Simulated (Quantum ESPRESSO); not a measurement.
**SnS2 (Berndtite-2T) in Quantum ESPRESSO: the effect of functional**

The system is SnS2 (Berndtite-2T).

```xyz
3
Lattice="3.6390 0.0000 0.0000 -1.8195 3.1515 0.0000 0.0000 0.0000 5.8680" Properties=species:S:1:pos:R:3 pbc="T T T"
Sn    0.0000    0.0000    0.0000
S     1.8195    1.0505    4.4010
S     0.0000    2.1010    1.4670
```

Alike in all runs:

| Item | Value |
| --- | --- |
| Program | Quantum ESPRESSO 7.5 |
| Task | dielectric tensor |
| Cutoff | 925 eV |
| Density cutoff | 7401 eV |
| k mesh | 4 × 4 × 2, shifted |
| Occupations | fermi-dirac, width 0.05 eV |
| Spin | no spin polarisation |

One run gave: pressure 9.1 GPa; largest force 0.49 eV/Å. Which functional did it use?
A. LDA
B. PBEsol
C. BLYP
D. AM05
E. WC

C.

| functional | potentials or basis | pressure (GPa) | largest force (eV/Å) |
| --- | --- | --- | --- |
| LDA | GBRV 1.5 LDA | -0.3 | 0.04 |
| PBEsol | GBRV 1.5 PBEsol | 1.5 | 0.05 |
| WC | GBRV 1.5 PBE | 1.8 | 0.10 |
| BLYP | GBRV 1.5 PBE | 9.1 | 0.49 |
| AM05 | GBRV 1.5 PBE | 1.9 | 0.02 |

Caveats: all runs use coarse meshes; this functional lacks dispersion, which binds the layers, so the pressure and a relaxed spacing across them are unreliable (some runs); the potentials were made for another functional, which shifts forces and pressure (some runs); the cell is more than 3 GPa from zero pressure, which shifts response properties (some runs).

Runs at the PBE level aren't shown here.

Timing: 5 timed runs behind this (inputs of 3 atoms) needed 8.9 to 11 min of wall time each (median 10 min), on one thread of Intel Xeon at 2.5 GHz (Skylake/Cascade Lake). The hosts were shared with other jobs.
